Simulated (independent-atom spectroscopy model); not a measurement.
Simulated survey. Each area is atoms × Dirac-Hartree-Slater cross section × dipole angular factor (unpolarised light) × TPP-2M mean free path, with flat transmission and tabulated elemental binding energies, so there are no chemical shifts. The TPP-2M gap parameter is set to 0, which shortens the paths if the solid is an insulator. At this photon energy non-dipole terms are ignored and TPP-2M is extrapolated. Listed are full shells bound by more than 14 eV, with kinetic energy above 150 eV and area above 1 % of the strongest (a doublet is listed only if both partners pass the cuts on binding and kinetic energy, and then whole if its stronger partner passes 1 %); Auger lines and the 2s levels of N, O and F are left out, and shallow levels are bands in real solids. Conditions: photon energy 2984.3 eV, 90° between source and analyser; density 2.494 g/cm³.

Problem. Every element of the compound shows at least one peak. Which elements are present, and in what ratio?

```tsv
binding energy (eV)	relative intensity
18.0	5.3
18.7	3.2
100.0	14.7
103.5	7.8
159.5	13.3
200.0	17.5
202.0	9.1
270.0	46.8
1116.4	92.2
1143.2	48.0
1299.0	55.2
2822.0	100.0
```

In this model the signal per atom, relative to the largest, is 0.362 for the peak at 2822.0, 1.00 for the peak at 1116.4.

Solution. GaCl₃. Assignments: 18.0 Cl 3s, 18.7 Ga 3d, 100.0 Ga 3p3/2, 103.5 Ga 3p1/2, 159.5 Ga 3s, 200.0 Cl 2p3/2, 202.0 Cl 2p1/2, 270.0 Cl 2s, 1116.4 Ga 2p3/2, 1143.2 Ga 2p1/2, 1299.0 Ga 2s, 2822.0 Cl 1s. Intensity over signal per atom gives Cl 100.0/0.362 ≈ 280, Ga 92.2/1.00 ≈ 92, in the ratio 3 : 1.
